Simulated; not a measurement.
## ZnS with Li replacing Zn — gradients around a point defect

Defect: Li replacing Zn, cell charge -1, 48 atoms; a supercell of ZnS (space group P6_3mc) built from a structure deposited in the COD, with the ions relaxed around the defect (PBE).

```
CELL_PARAMETERS angstrom
7.64540 0.00000 0.00000
-5.73405 9.93167 0.00000
0.00000 0.00000 12.52000
ATOMIC_POSITIONS crystal
Zn 0.99913 0.99900 0.00343
Zn 0.99924 0.33403 0.00386
Zn 0.99960 0.66625 0.00125
Zn 0.50081 0.00106 0.00166
Zn 0.50202 0.33426 0.00387
Zn 0.49929 0.66556 0.00123
Zn 0.00244 0.00350 0.49979
Zn 0.00153 0.33109 0.49951
Zn 0.00035 0.66693 0.49855
Zn 0.50095 0.00113 0.49835
Zn 0.49520 0.33128 0.49941
Zn 0.49962 0.66639 0.49845
Li 0.16653 0.22164 0.25083
Zn 0.16179 0.55081 0.24778
Zn 0.16457 0.89092 0.24807
Zn 0.67078 0.22770 0.24678
Zn 0.66565 0.55220 0.24752
Zn 0.67047 0.88947 0.24791
Zn 0.33334 0.11148 0.75093
Zn 0.33274 0.44379 0.75075
Zn 0.33381 0.77816 0.75023
Zn 0.83380 0.11144 0.75092
Zn 0.83377 0.44490 0.75059
Zn 0.83261 0.77708 0.75036
S 0.99858 0.99877 0.18689
S 0.00049 0.33273 0.18708
S 0.00190 0.66779 0.18752
S 0.50070 0.00076 0.18807
S 0.49961 0.33356 0.18712
S 0.49839 0.66569 0.18766
S 0.99930 0.99919 0.68825
S 0.99945 0.33358 0.68788
S 0.00059 0.66703 0.68653
S 0.50033 0.00038 0.68668
S 0.50105 0.33376 0.68786
S 0.49936 0.66624 0.68659
S 0.16661 0.22220 0.43972
S 0.16582 0.55488 0.43711
S 0.16637 0.88924 0.43732
S 0.66745 0.22327 0.43697
S 0.66673 0.55519 0.43701
S 0.66714 0.88888 0.43728
S 0.33316 0.11136 0.93790
S 0.33275 0.44388 0.93745
S 0.33388 0.77820 0.93756
S 0.83375 0.11132 0.93777
S 0.83407 0.44515 0.93669
S 0.83246 0.77690 0.93703
```

Sites (sets of like atoms) are named by element and the number of their first atom in this list.

The defect sits at fractional position (0.1665, 0.2216, 0.2508).

The numbers come from a DFT calculation (PBE, plane waves and PAW, scalar-relativistic, 420 eV cutoff, Γ-centred 3×2×2 k-points, Fermi–Dirac smearing 0.01 eV, cell charge -1).

V_zz is the principal component of the electric field gradient with the largest magnitude, η = (V_xx − V_yy)/V_zz and C_Q = eQV_zz/h.

Moments used: Q(7Li) = -40.10 mb; Q(33S) = -69.40 mb; Q(67Zn) = 122.0 mb.

The last gradient column comes from a run on the pure host: its own cell of 8 atoms at the same lattice, PBE, 10×10×3 k-points, ions relaxed with PBE. Small differences can come from the two k-meshes.

(1) What gradients do the nuclei at and around the defect feel?

Results:

(1) The run is not spin-polarised.

| site | atoms alike | distance (Å) | to the next image (Å) | V_zz (10²¹ V/m²) | η | C_Q (MHz) | V_zz (η) in the pure host |
| --- | --- | --- | --- | --- | --- | --- | --- |
| Li | 1 | 0.00 | 7.65 | 0.004 | 0.48 | -0.004 | Zn -0.007 (0.00) |
| S26 | 1 | 2.34 | 5.90 | -7.15 | 0.13 | 12.0 | 0.11 (0.00) |
| S29 | 1 | 2.35 | 5.90 | -7.18 | 0.11 | 12.0 | 0.11 (0.00) |
| S25 | 1 | 2.35 | 7.99 | -7.28 | 0.05 | 12.2 | 0.11 (0.00) |
| S37 | 1 | 2.36 | 8.00 | -7.08 | 0.01 | 11.9 | 0.18 (0.00) |
| Zn15 | 1 | 3.79 | 6.63 | -1.83 | 0.51 | -5.41 | -0.007 (0.00) |
| Zn14 | 1 | 3.79 | 6.59 | -2.16 | 0.40 | -6.37 | -0.007 (0.00) |
| Zn7 | 1 | 3.80 | 8.53 | -2.01 | 0.02 | -5.93 | 0.15 (0.00) |
| Zn8 | 2 | 3.80 | 6.63 | -1.94 | 0.19 | -5.73 | 0.15 (0.00) |
| Zn18 | 1 | 3.80 | 6.63 | -1.81 | 0.53 | -5.33 | -0.007 (0.00) |
| Zn17 | 1 | 3.80 | 6.60 | -2.06 | 0.44 | -6.07 | -0.007 (0.00) |
| Zn1 | 1 | 3.81 | 8.53 | -2.02 | 0.16 | -5.96 | 0.15 (0.00) |
| S33 | 1 | 7.98 | 8.00 | -0.16 | 0.91 | 0.265 | 0.11 (0.00) |
| Zn21 | 1 | 8.55 | 8.55 | -0.23 | 0.42 | -0.682 | -0.007 (0.00) |

The nearest sites are listed, then the nearest (where missing) and the farthest of each element: 14 of 47 sites, with |V_zz| up to 2.47 on the others.

Against the pure host, among the host's own atoms, the gradient tensor moves most on S37 at 2.36 Å, by 7.26 along its most changed direction (V_zz from 0.18 to -7.08); on Zn21, the farthest listed (8.55 Å), it moves by 0.22. On S26, S29, S25, Zn7, Zn8 and S33 the largest value lies along another axis than in the host, so the two V_zz can't be compared directly. On S37 and Zn1 the defect's part outweighs the host's, and V_zz turns sign along the same axis.

The impurity has 4 S at 2.34–2.36 Å.

The defect repeats with the cell of 48 atoms, so it feels its images. S33 and Zn21 lie about as near to a second image as to the first, so V_zz and η there (zeros too) aren't those beside a lone defect. The shape of the repeated cell lowers the symmetry of the defect's site from 3m to 1, so η and the spread among like neighbours partly reflect the cell. A uniform background compensates the cell's charge. Where η is near 1 the sign of V_zz means little.

Cost: of two timed runs behind this (inputs of 8 to 48 atoms), the shorter took 65 s of wall time and the longer 5.5 min, on 1 to 4 threads of Arm Neoverse N1 or Arm Neoverse V1. Launch command of the longer: `dft run input.yaml --threads 4 --pin off --max-ram 8192MiB --backend cpu --events-out ev --progress --plain --runs-dir out`. The machines were shared, and the program was a development build.
